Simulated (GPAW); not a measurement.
Runs of GPAW 26.7.0 on InPd. The structure is cubic, space group Pm-3m (No. 221). Conventional cell: a = 3.272 Å, b = 3.272 Å, c = 3.272 Å, α = 90.00°, β = 90.00°, γ = 90.00°. In (site symmetry m-3m) has 8 Pd at 2.83 Å as nearest neighbours. Pd (site symmetry m-3m) is surrounded by 8 In at 2.83 Å. The cell comes from a database or a generator and needn't be the stable form of this composition.

| task | level | potentials or basis | cell | k mesh | cutoff (eV) | smearing | kernel | eta | response ecut | domega0 | response k mesh | gap on the mesh (eV) | pressure (GPa) |
| --- | --- | --- | --- | --- | --- | --- | --- | --- | --- | --- | --- | --- | --- |
| single point | PBE | GPAW PAW data sets (gpaw-data 1.2.1), pw | as given | 8 × 8 × 8 | 600 | gaussian 0.1 eV | - | - | - | - | - | none | (a) |
| relaxation of cell and atoms | PBEsol+D4 | PAW data sets generated in the run's folder for this functional, pw | relaxed | 8 × 8 × 8 | 600 | fermi-dirac 0.05 eV | - | - | - | - | - | none | 0.0 |
| single point | LDA | the program's PAW data sets (release 1.2.1) made for this functional, pw | as given | 8 × 8 × 8 | 600 | gaussian 0.02 eV | - | - | - | - | - | none | -7.1 |
| band structure | revPBE | the program's PAW data sets (release 1.2.1) made for this functional, pw | as given | 8 × 8 × 8 | 600 | fermi-dirac 0.05 eV | - | - | - | - | - | - | 5.8 |

Alike in all rows: no spin polarisation.

Task: Estimate the missing entries.

Result: (a) 3.3.

Caveats: the real-space grid changes only in steps as the cell moves (some runs); pairwise dispersion overbinds metals, which lowers pressure and volume (some runs).

A k mesh can miss the band edges, and the runs leave out spin-orbit coupling on In, Pd.

A gap of «none» marks a metal or a gap under the smearing width.

Not every run made on this cell is shown here.

Wall-clock times with 2 atoms in the input: LDA single point, 14 s; PBE single point, 14 s; PBEsol+D4 cell relaxation, 68 s; revPBE band structure, 82 s. They ran on one thread of various Arm Neoverse processors. This isn't a like-for-like benchmark. The hosts were shared with other jobs.
